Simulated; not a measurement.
ScC, space group Fm-3m: an equation of state with a fit, run with the DFT code, driven from Python.

`scc.py`
```python
"""Equation of state of ScC."""

import warnings

import dft as az
import numpy as np
from pymatgen.analysis.eos import EOS

VECTORS = np.array([
    [0.0, 2.34287, 2.34287],
    [2.34287, 0.0, 2.34287],
    [2.34287, 2.34287, 0.0],
])
SITES = [
    ("Sc", [0.0, 0.0, 0.0]),
    ("C", [0.5, 0.5, 0.5]),
]


def on_lattice(cell):
    crystal = az.Crystal(lattice=az.Lattice.of(cell))
    for symbol, position in SITES:
        crystal = crystal.atom(symbol, position)
    return crystal

warnings.simplefilter("ignore", az.DeckWarning)

# scale the volume, keep shape and fractions
volumes, energies, pressures = [], [], []
for scale in np.linspace(0.92, 1.08, 7):
    cell = VECTORS * scale ** (1 / 3)
    calculation = on_lattice(cell).calculation()
    calculation = calculation.functional(az.Functional.PBE).occupations("Fermi-Dirac", width=0.1)
    calculation = calculation.basis(500)
    calculation = calculation.kpoints(9, 9, 9)
    calculation = calculation.stress()
    summary = calculation.run().report
    volumes.append(abs(np.linalg.det(cell)) / len(SITES))
    energies.append(summary["free_energy_ev"] / len(SITES))
    pressures.append(np.trace(summary["stress_gpa"]) / 3)
    print(f"V = {volumes[-1]:8.4f} A^3/atom  F = {energies[-1]:.5f} eV/atom  P = {pressures[-1]:8.3f} GPa")

for form in ["pourier_tarantola"]:
    fit = EOS(eos_name=form).fit(volumes, energies)
    print(f"{form:18s} V0 {fit.v0:8.4f} A^3/atom  B0 {fit.b0_GPa:7.1f} GPa  B1 {fit.b1:5.2f}")
```

Its results, one of them left out:

| V (Å³/atom) | F less the lowest row shown (meV/atom) |
| --- | --- |
| 11.831 | 42.95 |
| 12.174 | 17.84 |
| 12.517 | 3.99 |
| 12.860 | 0.00 |
| 13.203 | 4.64 |
| 13.546 | 16.83 |
| 13.889 | ? |

What is the missing energy at 13.889 Å³ an atom?

A third-order Birch-Murnaghan fit, E = E0 + (9 V0 B0 / 16) [(t - 1)³ B' + (t - 1)² (6 - 4t)] with t = (V0/V)^(2/3), through the 6 rows shown gives V0 = 12.840 Å³, B0 = 151.9 GPa, B' = 3.95 and E0 = -0.01 meV. At V = 13.889 Å³, t = 0.94899, and the fit extrapolates to 35.66 meV. The run gave 35.65 meV, a miss of 0.01 meV.

Caveats:
- No spin polarisation was allowed.
- For a metal this k-point mesh is coarse: on a finer one energies can move by several to tens of meV an atom and pressures by half a GPa or more, differences at one mesh by less.
- Pressure is positive in compression.
- This cell is a computed structure, which may not be the phase found in nature.
- Cost: about 6 core-seconds.
